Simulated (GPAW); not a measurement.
# TiSe2 (P-3m1) in GPAW: further runs

The runs below take TiSe2 through band structure, equation of state, with r2SCAN, PBE+U, PBE.

The COD entry that gives the cell may itself be a prediction, so a difference from it is no test against experiment.

All numbers are computed with GPAW 26.7.0; they aren't measurements. Logs are shortened: lines on timing, memory, paths and dates and some standing lists are left out, and cuts for length are marked. The log counts tension as positive stress, the text compression.

### 1 The crystal as given

Symmetry: P-3m1, No. 164, trigonal system. The conventional cell has a = 3.536 Å, b = 3.536 Å, c = 6.004 Å, α = 90.00°, β = 90.00°, γ = 120.00°. Se (site symmetry 3m) has 3 Ti at 2.55 Å as nearest neighbours. Around Ti (site symmetry -3m) lie 6 Se at 2.55 Å.

### 2 Band structure, r2SCAN, spin-orbit coupling, no magnetisation

The input, run.py:

```python
import numpy as np
from ase.dft.bandgap import bandgap
from ase.io import read, write
from ase.units import GPa
from gpaw import GPAW, PW
from gpaw.spinorbit import soc_eigenstates

atoms = read('TiSe2.cif')

calc = GPAW(mode=PW(600),
            xc='MGGA_X_R2SCAN+MGGA_C_R2SCAN',
            kpts={'size': (6, 6, 3), 'gamma': True},
            occupations={'name': 'fermi-dirac', 'width': 0.05},
            nbands=24,
            convergence={'density': 1e-05, 'energy': 1e-05},
            maxiter=150,
            txt='gpaw.txt')
atoms.calc = calc
energy = atoms.get_potential_energy()
forces = atoms.get_forces()
stress = atoms.get_stress()
calc.write('gs.gpw')
write('result.traj', atoms)
print(f'Energy: {energy:.6f} eV')
print('Forces (eV/A):')
print(forces.round(4))
print('Stress (GPa):', (stress / GPa).round(3))
print('Fermi level:', round(calc.get_fermi_level(), 4), 'eV')
print(f'Gap: {bandgap(calc)[0]:.4f} eV, direct: {bandgap(calc, direct=True)[0]:.4f} eV')

path = atoms.cell.bandpath('GMKGALHA,LM,KH', npoints=60, eps=1e-4)
bs_calc = calc.fixed_density(kpts=path, symmetry='off', nbands=38,
                             convergence={'bands': 'CBM+6.0', 'eigenstates': 1e-6}, txt='bands.txt')
bs = bs_calc.band_structure()
bs.write('bs.json')
print(f'Gap on the path: {bandgap(bs_calc)[0]:.4f} eV')

soc = soc_eigenstates(bs_calc, theta=0, phi=0, ignore_xc_potential=True)
np.savetxt('soc_bands.dat', soc.eigenvalues(), fmt='%.4f')
mesh = soc_eigenstates('gs.gpw', theta=0, phi=0, ignore_xc_potential=True)
np.savetxt('soc_mesh.dat', mesh.eigenvalues(), fmt='%.4f')
print('Fermi level with spin-orbit coupling:', round(mesh.fermi_level, 4), 'eV')
```

The input, TiSe2.cif:

```cif
data_TiSe2
_cell_length_a 3.53600000
_cell_length_b 3.53600000
_cell_length_c 6.00400000
_cell_angle_alpha 90.00000000
_cell_angle_beta 90.00000000
_cell_angle_gamma 120.00000000
_space_group_name_H-M_alt 'P-3m1'
_space_group_name_Hall '-P 3 2"'
_space_group_IT_number 164
loop_
_space_group_symop_operation_xyz
'x,y,z'
'-x,-y,-z'
'-y,x-y,z'
'y,-x+y,-z'
'-x+y,-x,z'
'x-y,x,-z'
'y,x,-z'
'-y,-x,z'
'x-y,-y,-z'
'-x+y,y,z'
'-x,-x+y,-z'
'x,x-y,z'
loop_
_atom_site_label
_atom_site_type_symbol
_atom_site_symmetry_multiplicity
_atom_site_Wyckoff_symbol
_atom_site_fract_x
_atom_site_fract_y
_atom_site_fract_z
_atom_site_occupancy
Se1 Se 2 d 0.6666666667 0.3333333333 0.7448000000 1
Ti1 Ti 1 a 0.0000000000 0.0000000000 0.0000000000 1
```

Potentials or basis: GPAW PAW data sets (gpaw-data 1.2.1), pw.

The run is started by

```bash
OMP_NUM_THREADS=1 python run.py
```

gpaw.txt:

```text
__  _  _
 | _ |_)|_||  |
 |__||  | ||/\| - 26.7.0

Input parameters:
  mode=PW(ecut=600.0),
  convergence={'density': 1e-05, 'energy': 1e-05},
  kpts=MonkhorstPack(size=(6, 6, 3), gamma=True),
  maxiter=150,
  nbands=24,
  occupations=Occupations(name='fermi-dirac', width=0.05),
  xc=XC(name='MGGA_X_R2SCAN+MGGA_C_R2SCAN')

Diagonalizing LCAO Hamiltonian
Converting LCAO to pw mode

            Se

         Se

       Ti

Atoms  # Å, Bohr magnetons
|   | symbol |         x |        y |        z |    initial magnetic moments |
|---|--------|-----------|----------|----------|-----------------------------|
| 0 |     Se |  1.768000 | 1.020755 | 4.471779 | ( 0.0000,  0.0000,  0.0000) |
| 1 |     Se | -0.000000 | 2.041511 | 1.532221 | ( 0.0000,  0.0000,  0.0000) |
| 2 |     Ti |  0.000000 | 0.000000 | 0.000000 | ( 0.0000,  0.0000,  0.0000) |

Unit cell  # Å
| periodic |         x |        y |        z |  lengths |     angles |
|----------|-----------|----------|----------|----------|------------|
|      yes |  3.536000 | 0.000000 | 0.000000 | 3.536000 |  90.000000 |
|      yes | -1.768000 | 3.062266 | 0.000000 | 3.536000 |  90.000000 |
|      yes |  0.000000 | 0.000000 | 6.004000 | 6.004000 | 120.000000 |

Number of symmetries: 12
Symmetry operations  # r_c * U_cc + t_c -> r_c
|    | kind |            matrix            |
|----|------|------------------------------|
|  0 |  σ   |  1, 1, 0,  0,-1, 0,  0, 0, 1 |
|  1 |  S6  |  1, 1, 0, -1, 0, 0,  0, 0,-1 |
|  2 |  E   |  1, 0, 0,  0, 1, 0,  0, 0, 1 |
|  3 |  C2  |  1, 0, 0, -1,-1, 0,  0, 0,-1 |
|  4 |  C2  |  0, 1, 0,  1, 0, 0,  0, 0,-1 |
|  5 |  C3  |  0, 1, 0, -1,-1, 0,  0, 0, 1 |
|  6 |  S6  |  0,-1, 0,  1, 1, 0,  0, 0,-1 |
|  7 |  σ   |  0,-1, 0, -1, 0, 0,  0, 0, 1 |
|  8 |  σ   | -1, 0, 0,  1, 1, 0,  0, 0, 1 |
|  9 |  i   | -1, 0, 0,  0,-1, 0,  0, 0,-1 |
| 10 |  C3  | -1,-1, 0,  1, 0, 0,  0, 0, 1 |
| 11 |  C2  | -1,-1, 0,  0, 1, 0,  0, 0,-1 |

BZ-sampling:
  Number of BZ points: 108
  Number of IBZ points: 17

  Monkhorst-Pack size: [6, 6, 3]
  Monkhorst-Pack shift: [0.08333333333333333, 0.08333333333333333, 0.0]

K-points  # in reciprocal-cell coordinates
|     |                                coordinates |     weight |
|-----|--------------------------------------------|------------|
|   0 | (  0.00000000,   0.00000000,   0.00000000) | 0.00925926 |
|   1 | (  0.00000000,   0.00000000,   0.33333333) | 0.01851852 |
|   2 | (  0.16666667,   0.00000000,  -0.33333333) | 0.05555556 |
|   3 | (  0.16666667,   0.00000000,   0.00000000) | 0.05555556 |
|   4 | (  0.16666667,   0.00000000,   0.33333333) | 0.05555556 |
|   5 | (  0.33333333,  -0.16666667,   0.00000000) | 0.05555556 |
|   6 | (  0.33333333,  -0.16666667,   0.33333333) | 0.11111111 |
|   7 | (  0.33333333,   0.00000000,  -0.33333333) | 0.05555556 |
|   8 | (  0.33333333,   0.00000000,   0.00000000) | 0.05555556 |
|   9 | (  0.33333333,   0.00000000,   0.33333333) | 0.05555556 |
| ... |                                            |            |
|  16 | (  0.50000000,   0.50000000,   0.33333333) | 0.05555556 |

Plane wave coefficients: 2193
Cutoff: 600.0 eV

Spin-components: 1 (collinear spins)
Bands:           24
Projectors:      16
Spin-degeneracy: 2
Datatype:        complex128

Parallelization:
  kpt:    1
  domain: 1
  band:   1

Density:
  Valence electrons: 24.0
  Components: 1
  Grid points: [20 20 35]
  Charge: 0.0  # |e|

Potential:
  Grid points: [20 20 35]

species:
  Se:
    name:    Selenium
    Z:       34.0
    valence: 6
    core:    28
    charge:  0.0  # [|e|]
    compensation charges:
      type: gauss
      rc: 0.27  # [Å]
      lmax: 2
    cutoffs:
      filter: 1.77  # [Å]
      core: 2.67  # [Å]
    projectors
    | kind |    occ | energy [eV] | rcut [Å] |
    |------|--------|-------------|----------|
    |   4s |  2.000 |     -17.277 |    0.847 |
    |   4p |  4.000 |      -6.512 |    1.005 |
    |    s |        |       9.935 |    0.847 |
    |    p |        |      20.699 |    1.005 |
    |    d |        |       0.000 |    0.847 |

    Using partial waves for Se as LCAO basis

  Ti:
    name:    Titanium
    Z:       22.0
    valence: 12
    core:    10
    charge:  0.0  # [|e|]
    compensation charges:
      type: gauss
      rc: 0.38  # [Å]
      lmax: 2
    cutoffs:
      filter: 2.23  # [Å]
      core: 1.02  # [Å]
    projectors
    | kind |    occ | energy [eV] | rcut [Å] |
    |------|--------|-------------|----------|
    |   3s |  2.000 |     -62.623 |    1.270 |
    |   4s |  2.000 |      -4.466 |    1.270 |
    |   3p |  6.000 |     -38.862 |    1.058 |
    |   4p |  0.000 |      -1.466 |    1.058 |
    |   3d |  2.000 |      -4.258 |    1.058 |
    |    d |        |      22.953 |    1.058 |

    Using partial waves for Ti as LCAO basis

Reference energy: -155431.078543  # eV

eigensolver:
  PPCG
  Converge bands: occupied
  niter=2

density mixing:
  MSR1-Mixer
  Pratt-step length: 0.05
  Maximum mixing coefficient: 0.75
  Old densities: 10
  SVD Regularization: 0.005
  Good broyden scale: 1.0
  Trust region scale: 1.0
  Backstep threshold: 4.0
  History deletion threshold: 6.0
  Fourier metric: weight=20.0, sigma=0.015

occupation numbers:
  Fermi-Dirac:
    width: 0.0500  # eV

poisson solver:
  ecut: 4800.0  # eV

xc functional:
  name: MGGA_X_R2SCAN+MGGA_C_R2SCAN with 2 nearest neighbor stencil

convergence criteria:
- Maximum integral of absolute [dens]ity change: 1e-05 electrons / valence electron
- Maximum [total energy] change in last 3 cyles: 1e-05 eV / valence electron
- Maximum integral of absolute [eigenst]ate change: 4e-08 eV^2 / valence electron
maximum number of iterations: 150

SCF iterations
|iter     | |      energy | eigst |  dens |
|---------|-|-------------|-------|-------|
|iter:   1| |  -46.825876 | -0.09 |       |
|iter:   2| |  -40.806549 | -1.50 | -1.11 |
|iter:   3| |-22740080.530808 | +7.30 | -1.09 |
|iter:   4| |  -70.231448 | +1.70 | +2.43 |
|iter:   5| |  -39.096035 | +1.03 | -0.16 |
|iter:   6| |  -40.452203 | -0.82 | -1.46 |
|iter:   7| |  -40.479775 | -2.49 | -1.76 |
|iter:   8| |  -40.461844 | -3.17 | -1.75 |
|iter:   9| |  -40.458267 | -3.71 | -2.15 |
|iter:  10| |  -40.458715 | -5.04 | -2.95 |
|iter:  11| |  -40.458716 | -5.63 | -3.32 |
|iter:  12| |  -40.458716c| -7.14 | -4.01 |
|iter:  13| |  -40.458715c| -7.83c| -4.20 |
|iter:  14| |  -40.458715c| -8.25c| -5.28c|

Converged in 14 steps
Energy contributions relative to reference atoms: (reference = -155431.078543)

Energy contributions:
  Kinetic:          22.632925
  Coulomb:         -23.186576
  Zero:             -0.289243
  External:          0.000000
  Xc:              -39.610568
  Entropy:          -0.010506
  Spinorbit:         0.000000
  ----------------------------
  Free energy:     -40.463968
  Extrapolated:    -40.458715

dipole moment: (-5.650476, -9.786911, -19.188606)  # |e|*Ang

Fermi level: 6.311
Eigenvalues  # (at kpt = [0.000, 0.000, 0.000])
| band index |      eig [eV] | occ [0-2] |
|------------|---------------|-----------|
|          0 |       -53.930 |     2.000 |
|        ... |               |           |
|          2 |       -29.087 |     2.000 |
|          3 |       -29.087 |     2.000 |
|          4 |        -8.362 |     2.000 |
|          5 |        -6.865 |     2.000 |
|          6 |         0.650 |     2.000 |
|          7 |         3.667 |     2.000 |
[... 8 lines left out ...]
|         16 |         9.613 |     0.000 |
|         17 |        12.453 |     0.000 |
|        ... |               |           |
|         23 |        19.058 |     0.000 |

No gap
No difference between direct/indirect transitions

Forces  # eV/Ang
|        x |        y |        z |
|----------|----------|----------|
|  0.00000 | -0.00000 |  0.09995 |  # Se   0
| -0.00000 |  0.00000 | -0.09995 |  # Se   1
|  0.00000 |  0.00000 |  0.00000 |  # Ti   2

Stress tensor  # eV/Ang^3
|         x |         y |         z |
|-----------|-----------|-----------|
| -0.004219 |  0.000000 |  0.000000 |
| -0.000000 | -0.004219 |  0.000000 |
|  0.000000 |  0.000000 | -0.007453 |

# Writing to gs.gpw (mode='')
```

stdout:

```text
Energy: -40.458715 eV
Forces (eV/A):
[[ 0.  -0.   0.1]
 [-0.   0.  -0.1]
 [ 0.   0.   0. ]]
Stress (GPa): [-0.676 -0.676 -1.194  0.     0.     0.   ]
Fermi level: 6.3111 eV
Gap: 0.0000 eV, direct: 0.0000 eV
Gap on the path: 0.0000 eV
Fermi level with spin-orbit coupling: 6.2909 eV
```

bands.txt:

```text
Diagonalizing LCAO Hamiltonian
Converting LCAO to pw mode
convergence criteria:
- Maximum integral of absolute [eigenst]ate change: 1e-06 eV^2 / valence electron
maximum number of iterations: 150

SCF iterations
|iter     | |      energy | eigst |  dens |
|---------|-|-------------|-------|-------|
[... 65 lines left out ...]
         [0.5       , 0.        , 0.375     ],
         [0.5       , 0.        , 0.25      ],
         [0.5       , 0.        , 0.125     ],
         [0.5       , 0.        , 0.        ],
         [0.33333333, 0.33333333, 0.        ],
         [0.33333333, 0.33333333, 0.125     ],
         [0.33333333, 0.33333333, 0.25      ],
         [0.33333333, 0.33333333, 0.375     ],
         [0.33333333, 0.33333333, 0.5       ]])),
  maxiter=150,
  nbands=38,
  occupations=Occupations(name='fermi-dirac', width=0.05),
  symmetry=Symmetry(point_group=False, time_reversal=False),
  xc=XC(name='MGGA_X_R2SCAN+MGGA_C_R2SCAN')
```

Wall time 2.1 min (1 thread of Arm Neoverse V2, shared host); peak memory 0.43 GiB.

Results:

```yaml
Free_energy: -40.4640 eV
Pressure: 0.8 GPa
Largest_force: 0.100 eV/Å
Band_gap_along_the_path: none (metal or under the smearing width)
```

Forces on the atoms (eV/Å):
```
Se   0.000  0.000  0.100
Se   0.000  0.000 -0.100
Ti   0.000  0.000  0.000
```

Levels at the corners of the path, in eV from the Fermi level:
```
point  band 21  band 22  band 23  band 24  band 25  band 26  band 27  band 28
    Γ     0.30     0.30     0.45     0.45     0.47     0.47     0.47     0.47
    M    -2.59    -2.59    -1.63    -1.63     0.13     0.13     1.40     1.40
    K    -2.82    -2.82    -2.61    -2.61     1.19     1.19     1.65     1.65
    Γ     0.30     0.30     0.45     0.45     0.47     0.47     0.47     0.47
    A    -0.09    -0.09     0.23     0.23     0.46     0.46     0.46     0.46
    L    -1.51    -1.51    -1.17    -1.17    -0.11    -0.11     1.40     1.40
    H    -2.37    -2.37    -2.33    -2.33     1.19     1.19     1.31     1.31
    A    -0.09    -0.09     0.23     0.23     0.46     0.46     0.46     0.46
    L    -1.51    -1.51    -1.17    -1.17    -0.11    -0.11     1.40     1.40
    M    -2.59    -2.59    -1.63    -1.63     0.13     0.13     1.40     1.40
    K    -2.82    -2.82    -2.61    -2.61     1.19     1.19     1.65     1.65
    H    -2.37    -2.37    -2.33    -2.33     1.19     1.19     1.31     1.31
```

Caveat: spin-orbit coupling was added after a scalar SCF, so levels and gaps hold it while energy, forces, pressure and moments don't; this program's spin-orbit splittings come out too wide for heavy elements; the PAW data sets were made with another functional, which shifts forces and pressure a little.

[end of part 1 of 2]
